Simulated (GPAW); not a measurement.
The system is Al2Cu.

```
Cu Al
1.0
     4.10518    0.00000    0.00000
     0.00000    4.10518    0.00000
     0.00000    0.00000    2.89131
Cu Al
1 2
Cartesian
  0.0000 0.0000 0.0000
  0.0000 2.0526 1.4457
  2.0526 0.0000 1.4457
```

The cell comes from a database or a generator and needn't be the stable form of this composition.

| Item | Value |
| --- | --- |
| Program | GPAW 26.7.0 |
| Task | relaxation of cell and atoms |
| Functional | PBEsol |
| Dispersion | D4 |
| Potentials or basis | PAW data sets generated in the run's folder for this functional |
| Cutoff | 600 eV |
| Basis | pw |
| k mesh | 6 × 6 × 8 |
| Occupations | fermi-dirac, width 0.05 eV |
| Spin | no spin polarisation |

At the start: pressure -3.6 GPa; volume 16.24 Å³/atom.

Where does the relaxation end?

Over 8 steps the energy falls by 12.2 meV/atom and the volume is 15.60 Å³/atom (-3.9 %); space group P4/mmm (No. 123, to 0.05 Å).

The path:
```tsv
step	energy change (eV)	largest force (eV/Å)	pressure (GPa)	volume (Å³)
1	0.0000	0.0000	-3.62	48.73
2	-0.0058	0.0000	-3.18	48.47
3	-0.0267	0.0000	0.63	46.54
4	-0.0275	0.0000	0.39	46.65
5	-0.0315	0.0000	-0.42	47.02
6	-0.0351	0.0000	-0.92	47.25
7	-0.0362	0.0000	-0.47	47.04
8	-0.0365	0.0000	0.02	46.81
```

Final structure:
```cif
data_structure
_symmetry_space_group_name_H-M 'P 1'
_symmetry_Int_Tables_number 1
_cell_length_a 4.1011
_cell_length_b 4.1011
_cell_length_c 2.7832
_cell_angle_alpha 90.000
_cell_angle_beta 90.000
_cell_angle_gamma 90.000
_cell_volume 46.81
loop_
_atom_site_label
_atom_site_type_symbol
_atom_site_fract_x
_atom_site_fract_y
_atom_site_fract_z
_atom_site_occupancy
Cu1 Cu 0.00000 0.00000 0.00000 1
Al1 Al 0.00000 0.50000 0.50000 1
Al2 Al 0.50000 0.00000 0.50000 1
```

Caveat: with this Cu data set, volumes or pressures lay over 1.5 % or 2 GPa off other programs in two to four cells of ten; the real-space grid changes only in steps as the cell moves; pairwise dispersion overbinds metals, which lowers pressure and volume.

Cost: the PBEsol+D4 cell relaxation behind this (3 atoms in its input) took 3.6 min on one thread of Arm Neoverse V1. The host was shared with other jobs, which can slow a run.
